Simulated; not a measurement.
Crystal: BaHg.

```
CELL_PARAMETERS angstrom
4.17876 0.00000 0.00000
0.00000 4.17876 0.00000
0.00000 0.00000 4.17876
ATOMIC_POSITIONS crystal
Hg 0.50000 0.50000 0.50000
Ba 0.00000 0.00000 0.00000
```

The cell comes from a database or a generator and needn't be the stable form of this composition.

Base run:

```yaml
Program: an electronic-structure code
Functional: BLYP
Potentials_or_basis: built-in PAW
Cutoff: "420 eV (not typed: the program's choice for these potentials)"
k_mesh: 7 × 7 × 7
Occupations: fermi-dirac, width 0.05 eV
Spin: no spin polarisation
```

Its results: band gap on the k mesh none (metal or under the smearing width); pressure 2.4 GPa.

The run is repeated on the same cell with these changes: functional from BLYP to PBE. What comes out?

Band gap on the k mesh none (metal or under the smearing width); pressure 0.5 GPa.

PBE binds more tightly than BLYP, so the same cell stands under less pressure.

Caveats: spin-orbit coupling is left out, which moves the levels of the heavy elements; the PAW data sets come from PBE, with cores solved anew for the run's functional, which leaves a small shift of forces and pressure (some runs).

Wall times with 2 atoms in the input: PBE band structure, 3.6 s; BLYP band structure, 3.9 s. They ran on 2 threads of Arm Neoverse V1. Launch command: `dft run input.yaml --threads 2 --pin off --max-ram 5632MiB --backend cpu --events-out ev --progress --plain --runs-dir out`. Each time covers all that its run computed. The hosts were shared, and the program was a development build.
